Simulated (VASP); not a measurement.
Runs of VASP 6.6.1 on BPO4. The structure is tetragonal, space group I-4 (No. 82). Conventional cell: a = 4.332 Å, b = 4.332 Å, c = 6.640 Å, α = 90.00°, β = 90.00°, γ = 90.00°. P (site symmetry -4) is surrounded by 4 O at 1.54 Å. O (site symmetry 1) has 1 B at 1.44 Å and 1 P at 1.54 Å as nearest neighbours. Around B (site symmetry -4) lie 4 O at 1.44 Å. 

```tsv
task	level	cell	cutoff (eV)	smearing	gap on the mesh (eV)	pressure (GPa)	relaxed volume (Å³/atom)	largest force (eV/Å)
single point	PBE	as given	520	gaussian 0.014 eV	7.48	7.7	-	(a)
relaxation of cell and atoms	PBEsol+rVV10	relaxed	600	fermi-dirac 0.05 eV	7.32	0.0	10.52	0.01
relaxation of cell and atoms	RPBE+D3(BJ)	relaxed	600	fermi-dirac 0.05 eV	7.65	0.0	10.22	0.01
relaxation of cell and atoms	PBEsol+D4	relaxed	600	fermi-dirac 0.05 eV	(c)	-0.1	(b)	0.01
relaxation of cell and atoms	RPBE+D3	relaxed	600	fermi-dirac 0.05 eV	7.49	0.0	10.69	-
```

Alike in all rows: potentials or basis VASP PAW PBE potentials, release 64 (P, O, B); no spin polarisation; k mesh 9 × 9 × 9.

**Question.** Estimate the missing entries.

**Answer.** (a) 1.42; (b) 10.45; (c) 7.39.

Caveats: an odd mesh through Γ misses points on the zone boundary, where band edges often lie; the PAW data sets were made with another functional, which shifts forces and pressure a little (some runs); forces of over 1 eV/Å show positions far from the minimum, so gaps and moduli don't describe the material at rest (some runs).

Run times: 5 timed runs behind this (inputs of 6 atoms) took 2.4 to 36 min of wall time each (median 28 min), on one MPI rank of AMD EPYC 7R43 (Zen 3). For example: PBE single point, 2.4 min; RPBE+D3 cell relaxation, 28 min; PBEsol+D4 cell relaxation, 28 min; RPBE+D3(BJ) cell relaxation, 36 min. Launch command: `mpirun -np 1 vasp_std > vasp.out`. The times give a sense of scale, and aren't a controlled comparison. The hosts were shared with other jobs.
